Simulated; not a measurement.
The system is YbB6.

```
CELL_PARAMETERS angstrom
4.14440 0.00000 0.00000
0.00000 4.14440 0.00000
0.00000 0.00000 4.14440
ATOMIC_POSITIONS crystal
Yb 0.00000 0.00000 0.00000
B 0.50000 0.50000 0.79300
B 0.50000 0.50000 0.20700
B 0.50000 0.79300 0.50000
B 0.79300 0.50000 0.50000
B 0.50000 0.20700 0.50000
B 0.20700 0.50000 0.50000
```

Base run:

* Program: an electronic-structure code
* Functional: LDA
* Potentials or basis: built-in PAW
* Cutoff: 420 eV
* Density cutoff: 1680 eV
* k mesh: 6 × 6 × 6
* Occupations: fermi-dirac, width 0.05 eV
* Spin: collinear spin, ferromagnetic start
* Starting moments: [1.0, 0.0, 0.0, 0.0, 0.0, 0.0, 0.0] μB

Its results: band gap on the k mesh none (metal or under the smearing width); pressure -7.4 GPa; net moment 0.00 μB per cell; largest force 1.407 eV/Å.

Task: After a change of settings the same cell gave: band gap on the k mesh none (metal or under the smearing width); pressure -2.9 GPa; net moment 0.00 μB per cell; largest force 1.622 eV/Å. Which change was it?
A. functional from LDA to PBEsol
B. functional from LDA to BLYP; k mesh from 6 × 6 × 6 to 5 × 5 × 5
C. functional from LDA to r2SCAN; cutoff from 420 eV to 500 eV; density cutoff from 1680 eV to 2000 eV
D. k mesh from 6 × 6 × 6 to 5 × 5 × 5

Result: A.

PBEsol binds less tightly than LDA, so the same cell stands under more pressure.

Caveats: spin-orbit coupling is left out, which moves the levels of the heavy elements; without U or exact exchange the f levels are misplaced, which can shift volumes; the PAW data sets come from PBE, with cores solved anew for the run's functional, which leaves a small shift of forces and pressure; forces of over 1 eV/Å show positions far from the minimum, so gaps and moduli don't describe the material at rest.

Not every run made on this cell is shown here.

Wall-clock times with 7 atoms in the input: BLYP band structure, 3.9 s; LDA band structure (3 runs), 3.9 to 7.2 s each; PBEsol band structure (3 runs), 2.6 to 8.7 s each; r2SCAN band structure (3 runs), 7.2 to 13 s each. They ran on 4 threads of various Arm Neoverse and Intel Xeon processors. Launch command: `dft run input.yaml --threads 4 --pin off --max-ram 11264MiB --backend cpu --events-out ev --progress --plain --runs-dir out`. This isn't a like-for-like benchmark. The hosts were shared with other jobs. The program was a development build.
